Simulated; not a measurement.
A 5-atom cell of BaAg2S2 started from a crystallographic database, relaxed with r2SCAN: 3 runs, each a calculation of independent-particle optics. Space group P-3m1 (No. 164), trigonal; conventional cell a = 4.384 Å, c = 7.243 Å, 24.12 Å³ an atom. Around Ba lie 6 S at 3.14 Å; around Ag lie 4 S at 2.66–2.68 Å; around S lie 4 Ag at 2.66–2.68 Å and 3 Ba at 3.14 Å. The values are computed, spin-unpolarised, and not measurements.

```
Ba Ag S
1.0
     4.38439    0.00000    0.00000
    -2.19220    3.79700    0.00000
     0.00000    0.00000    7.24282
Ba Ag S
1 2 2
Direct
  0.00000 0.00000 0.00000
  0.33333 0.66667 0.62398
  0.66667 0.33333 0.37602
  0.33333 0.66667 0.25613
  0.66667 0.33333 0.74387
```

On meshes this coarse, single peaks can be features of the mesh. No local fields, no excitons; the zone sum runs over the cells of the mesh, and ε∞ includes the bands left out of the spectrum. Up to four peaks are listed, those above 15 % of the tallest and inside the complete range; the four can differ from row to row.

```json
{"functional": "r2SCAN", "k mesh": "6×6×4", "broadening (eV)": "0.1", "scissors (eV)": "0.00", "range (eV)": "0–12", "direct gap on the mesh before scissors (eV)": "1.37", "ε∞ xx": "6.70", "ε∞ yy": "6.70", "ε∞ zz": "6.65", "complete up to (eV)": "12.0", "tallest peaks of mean ε₂ (eV)": "3.85 4.35 6.50 7.15"}
{"functional": "PBE", "k mesh": "6×6×4", "broadening (eV)": "0.1", "scissors (eV)": "1.03 (to HSE06)", "range (eV)": "0–12", "direct gap on the mesh before scissors (eV)": "0.93", "ε∞ xx": "6.57", "ε∞ yy": "6.57", "ε∞ zz": "6.52", "complete up to (eV)": "12.0", "tallest peaks of mean ε₂ (eV)": "4.20 4.50 7.10 7.70"}
```

**Question.** Estimate from these rows what the further settings give.

| functional | k mesh | broadening (eV) | scissors (eV) | range (eV) |
| --- | --- | --- | --- | --- |
| PBE | 6×6×4 | 0.1 | 0.00 | 0–12 |

**Answer.**
```
functional  k mesh  broadening (eV)  scissors (eV)  range (eV)  direct gap on the mesh before scissors (eV)  ε∞ xx  ε∞ yy  ε∞ zz  complete up to (eV)  tallest peaks of mean ε₂ (eV)
       PBE   6×6×4              0.1           0.00        0–12                                         0.93   7.91   7.91   7.78                 12.0            3.15 3.45 6.05 6.65
```

Spin-orbit coupling is left out.

Timing: 3 timed runs behind this (inputs of 5 atoms) took 1.8 to 2.5 min of wall time each, on 2 threads of AMD EPYC 7R13 (Zen 3). Launch command: `dft run input.yaml --threads 2 --pin off --max-ram 20275MiB --backend cpu --events-out ev --progress --plain --runs-dir out`. The hosts were shared with other jobs. The program was a development build.
